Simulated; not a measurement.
Runs of the program on ScF3. Symmetry: Pm-3m, No. 221, cubic system. The conventional cell has a = 4.012 Å, b = 4.012 Å, c = 4.012 Å, α = 90.00°, β = 90.00°, γ = 90.00°. Sc (site symmetry m-3m) is surrounded by 6 F at 2.01 Å. F (site symmetry 4/mmm) is surrounded by 2 Sc at 2.01 Å.

| task | level | potentials or basis | spin | cutoff (eV) | smearing | basis error allowed | gap on the mesh (eV) | pressure (GPa) | V0 of scaled cells (Å³/atom) | B0 (GPa) |
| --- | --- | --- | --- | --- | --- | --- | --- | --- | --- | --- |
| density of states | LDA | all-electron PAW datasets made for the crystal | collinear, ferromagnetic start | 400 | cold 0.1 eV | - | 6.24 | -2.9 | - | - |
| band structure | PBEsol | all-electron LAPW, scalar-relativistic | off | 355 | fermi-dirac 0.05 eV | 0.002 eV/atom | 6.32 | 0.6 | - | - |
| equation of state | PBEsol | all-electron LAPW, scalar-relativistic | off | - | fermi-dirac 0.05 eV | 0.002 eV/atom | - | - | 16.25 | 96 |
| band structure | PBEsol | all-electron LAPW, non-relativistic | off | 355 | fermi-dirac 0.05 eV | 0.002 eV/atom | 6.24 | 0.8 | - | - |
| equation of state | LDA | all-electron LAPW, scalar-relativistic | off | - | fermi-dirac 0.05 eV | 0.002 eV/atom | - | - | (b) | (a) |

Alike in all rows: cell as given; k mesh 7 × 7 × 7.

Problem. Fill in the values left out.

Solution. (a) 107; (b) 15.68.

Caveats: the program warned that the printed levels may be off, so bands, gaps and densities of states are rough (some runs); an odd mesh through Γ misses points on the zone boundary, where band edges often lie (some runs).

Not every run made on this cell is shown here.

Time and hardware: 5 timed runs behind this (inputs of 4 atoms) took 5.1 to 59 s of wall time each (median 22 s), on 2 threads of various Arm Neoverse and Intel Xeon processors. For example: PBEsol band structure (2 runs), 21 to 22 s each; PBEsol equation of state, 58 s; LDA equation of state, 59 s. Each time covers all that its run computed. The hosts were shared, and the program was a development build.
